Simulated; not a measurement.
## Ba₄Sb₂O, settings compared

The command:

```bash
dft run input.yaml --threads 1 --pin off --max-ram 2560MiB --backend cpu --events-out ev --progress --plain --runs-dir out
```

Input:

```yaml
crystal:
  lattice:
    - [0.0, 5.077723, 0.0]
    - [5.077723, 0.0, 0.0]
    - [2.538861, 2.538861, -8.905865]
  atoms:
    - { symbol: Ba, position: [0.32751, 0.32751, 0.34498] }
    - { symbol: Ba, position: [0.67249, 0.67249, 0.65502] }
    - { symbol: O, position: [0.5, 0.5, 0.0] }
    - { symbol: Sb, position: [0.1368, 0.1368, 0.7264] }
    - { symbol: Sb, position: [0.8632, 0.8632, 0.2736] }
    - { symbol: Ba, position: [0.5, 0.0, 0.0] }
    - { symbol: Ba, position: [0.0, 0.5, 0.0] }
  symmetry: { tolerance: 0.0003 }
kpoints:
  mp_grid: { grid: [4, 4, 4], shift: [0, 0, 0] }
magnetization:
  spin_polarized: false
scf:
  occupations: { method: fermi_dirac }
hamiltonian:
  pseudopotentials: { kind: paw }
  xc: r2scan
basis:
  ecutwfc: 500
output:
  forces: true
  stress: true
  eigenvalues: true
```

Origin of the cell: a database entry, scaled a little.

The smearing width isn't typed, so it takes its default of 0.1 eV.

Output of this run (shortened):

```
Pseudopotentials: kind: paw
Pseudopotential: Ba, paw, valence charge 10, recommended cutoff 500 eV (meta_gga), Ba.paw
Pseudopotential: O, paw, valence charge 6, recommended cutoff 500 eV (meta_gga), O.paw
Pseudopotential: Sb, paw, valence charge 15, recommended cutoff 500 eV (meta_gga), Sb.paw
Functional definition: r2SCAN
  exchange = r2scan_x(k0 = k0, k1 = k1, a1 = a1)
  correlation = r2scan_c
Crystal: 7 atoms, lattice volume = 229.622 Å³
Basis set: ecut = 500 eV, 5865 PW (Γ), exchange–correlation on 160×160×288 points (64 copies of the dense FFT grid, shifted against one another)
Bands: 46, of which v1, the nominal top of the filled ones, is band 38 counted from 1 (37 counted from 0)
Symmetry: 16 space group operations
[… 11 lines left out …]
Initial density: superposition of atomic densities (neutral atoms: chi_scale 0, normalization atom), corrected by the library's trained network
Functional: x = r2scan, c = r2scan; τ floored in thin density (d = 2e-4 eV/Å³)
SCF iter   1: F=—  HF=-37433.900276 eV  Δρ=6.31e-3  dr2=1.60e-1  dr2_τ=7.86e-2
SCF iter   2: F=—  HF=-37434.177187 eV  Δρ=3.08e-3  dr2=2.66e-2  dr2_τ=2.98e-3
SCF iter   3: F=—  HF=-37434.172803 eV  Δρ=1.22e-3  dr2=4.24e-3  dr2_τ=6.51e-4
SCF iter   4: F=—  HF=-37434.172664 eV  Δρ=5.58e-4  dr2=4.62e-4  dr2_τ=5.97e-5
SCF iter   5: F=—  HF=-37434.172764 eV  Δρ=1.65e-4  dr2=6.47e-5  dr2_τ=4.51e-6
SCF iter   6: F=—  HF=-37434.172867 eV  Δρ=4.67e-5  dr2=5.40e-6  dr2_τ=1.96e-7
SCF iter   7: F=—  HF=-37434.172867 eV  Δρ=6.39e-6  dr2=1.20e-7  dr2_τ=1.43e-8
SCF iter   8: F=-37434.172867 eV  HF=-37434.172868 eV  Δρ=2.48e-6  dr2=3.40e-8  dr2_τ=1.27e-9
SCF 1 converged in 8 iterations: F = -37434.172867 eV  dr2 = 3.40e-8
SCF converged after 8 iterations
Free energy (F): -37434.172867 eV
Harris-Foulkes:  -37434.172868 eV  (|F-HF|=2.47e-8)
Internal energy: -37434.170530 eV  (E = F + TS)
E sigma→0 (E₀):  -37434.171699 eV
Entropy (-TS):   -0.002337 eV (-0.334 meV/atom)
Fermi energy:    9.388403 eV
--- Per-component energies (eV) ---
  E_band       = -520.686597
  E_kinetic    = 1277.287565
  E_local      = -5248.939671  (includes V_loc(G=0)·N_el)
  E_nonlocal   = 999.840951
  E_hartree    = 2255.576164
  E_xc         = -963.827857
  E_vxc        = -910.788527  (∫ρ·V_xc dr)
  E_paw        = -30374.013054  (= ΣΔE_a)
  E_vpaw       = -1198.506333  (= ΣTr[D̂ρ^β])
  E_aug_tail   = 0.001011  (compensation charges beyond the density's cutoff)
  E_vtau       = 49.264114  (kinetic-family band-sum trace: ∫τ·v_τ [+ j·A + Jᵃ·Aᵃ] dr)
  E_ewald      = -5381.357435
  E_core_change = 1.261797  (= ΣΔE_core)
  E_smearing   = -0.002337  (= −TS)
  Σ components = -37434.172867   (vs F -37434.172867, Δ=0.00e0)
--- Forces (eV/Å), atoms counted from 1 ---
  atom   1  Ba     0.000000     0.000000     0.084265
  atom   2  Ba    -0.000000    -0.000000    -0.084265
  atom   3  O      0.000000    -0.000000     0.000000
  atom   4  Sb     0.000000     0.000000     0.247768
  atom   5  Sb    -0.000000    -0.000000    -0.247768
  atom   6  Ba    -0.000000     0.000000     0.000000
  atom   7  Ba    -0.000000     0.000000     0.000000
  max |Σ_I F_I| component: 8.33e-17 eV/Å
--- Stress (GPa, compression-positive) ---
        5.561867      -0.000000      -0.000000
       -0.000000       5.561867      -0.000000
       -0.000000      -0.000000       4.603920
  P = ⅓ Tr σ = 5.2426 GPa (52.426 kbar)
```

The same input was run again with these changes:

1. `scf.mixing.algorithm` default → anderson; `scf.mixing.beta` default → 0.7
2. `basis.xc_grid` default → 3
3. `scf.lower_state_search` default → light
4. `accuracy` default → high

```tsv
run	end	SCF iterations	P (GPa)	max force component (eV/Å)	gap on mesh (eV)	moment (μB)	ΔE(σ→0) (meV/atom)
base	converged	8	5.24	0.248	0.73	–	0
1	converged	7	5.24	0.248	0.73	–	0.00
2	converged	8	5.24	0.248	0.73	–	0.00
3	converged	8	5.24	0.248	0.73	–	0.00
4	converged	10	5.24	0.248	0.73	–	0.00
```

Energies are compared only where functional, datasets, charge and starting cell are the same.

Caveats of the base run: no spin-orbit coupling, though heavy elements are present.

The base run ran for 21 s on 1 thread of Arm Neoverse V2 (shared host), peak memory 1 GiB, from the program's own first density.
